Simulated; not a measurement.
A calculation with the program of NiH (native input, structure typed inline):

input.yaml

```yaml
crystal:
  lattice:
    - [0.0, 1.8386712457, 1.8386712457]
    - [1.8386712457, 0.0, 1.8386712457]
    - [1.8386712457, 1.8386712457, 0.0]
  atoms:
    - { symbol: Ni, position: [0.0, 0.0, 0.0], spin: 1.0 }
    - { symbol: H, position: [0.5, 0.5, 0.5] }
hamiltonian:
  xc: lda
  pseudopotentials: { kind: paw }
  hubbard: { sites: [{ species: Ni, l: d, u_eff: 7.0 }] }
magnetization:
  spin_polarized: true
kpoints:
  mp_grid: { grid: [12, 12, 12] }
scf:
  occupations: { method: cold, width: 0.15 }
output:
  forces: true
  stress: true
  eigenvalues: true
  efg: {}
  write_density: true
  write_potential: true
  elf: true
  volumetric_format: npy
```

Potentials or basis: built-in PAW.

The run is started by

```sh
$ dft run input.yaml --threads 2 --pin off --max-ram 5120MiB --backend cpu --events-out ev --progress --plain --runs-dir out
```

The cell comes from a database or a generator and needn't be the stable form of this composition.

Problem. Write the same calculation in another form: ASE script, structure from a POSCAR.

Solution. As run:

Contents of run.py:

```python
import json

import ase.io
import numpy as np

import dft as az

atoms = ase.io.read("POSCAR", format="vasp")
atoms.set_initial_magnetic_moments([1.0, 0.0])

calculation = (
    az.Crystal.from_ase(atoms)
    .calculation()
    .kpoints(12, 12, 12)
    .functional("lda")
    .pseudopotentials(kind="paw")
    .hubbard("Ni", "d", u_eff=7.0)
    .spin("collinear")
    .occupations(method="cold", width=0.15)
    .electric_field_gradient()
    .forces()
    .stress()
    .band_table(publish=True)
)
outcome = calculation.run(threads=2, events_out="events.jsonl")

report = outcome.report
for line in open("events.jsonl"):
    event = json.loads(line)
    if event["event"] == "scf_iter":
        d = event["data"]
        print(f"SCF {d['iter']:3d}  HF = {d['harris_foulkes_ev']:.6f} eV  dr2 = {d['dr2_ev']:.2e} eV")
    elif event["event"] in ("relax_step", "md_step"):
        d = event["data"]
        print(f"{event['event']} {d['step']:3d}  E = {d['lagrangian_ev']:.6f} eV")
np.set_printoptions(precision=5, suppress=True, linewidth=110)
print("converged:", report["converged"], "after", report["n_iterations"], "iterations")
print(f"free energy {report['free_energy_ev']:.6f} eV, Fermi level {report['fermi_energy_ev']:.4f} eV")
for key in ("band_edges_ev", "magnetization_mub", "site_moments_mub", "site_moments_nc_mub", "forces_ev_ang",
                "stress_gpa"):
    if report.get(key) is not None:
        print(key, np.array(report[key]), sep="\n")
```

The input POSCAR:

```
NiH
1.0
    0.0000000000      1.8386712457      1.8386712457
    1.8386712457      0.0000000000      1.8386712457
    1.8386712457      1.8386712457      0.0000000000
Ni H
1 1
Direct
    0.0000000000      0.0000000000      0.0000000000
    0.5000000000      0.5000000000      0.5000000000
```

Potentials or basis: built-in PAW.

Run with:

```bash
$ python run.py
```

Both were run:

|  | native input, structure typed inline | ASE script, structure from a POSCAR |
| --- | --- | --- |
| Pressure | -9.7 GPa | -9.7 GPa |
| Band gap on the k mesh | none (metal or under the smearing width) | none (metal or under the smearing width) |
| Net moment | 0.00 μB per cell | 0.00 μB per cell |
| Absolute moment | 0.00 μB per cell | 0.00 μB per cell |

Keys that steer only the numerical path or the files written may differ.

Caveat: the magnetic or orbital state may not be the lowest; the U is typed as a test and isn't derived for this compound; the starting moments weren't kept.

Cost: of two timed runs behind this (inputs of 2 atoms), the shorter took 65 s of wall time and the longer 72 s, on 2 threads of Arm Neoverse V2. The hosts were shared with other jobs. The program was a development build.
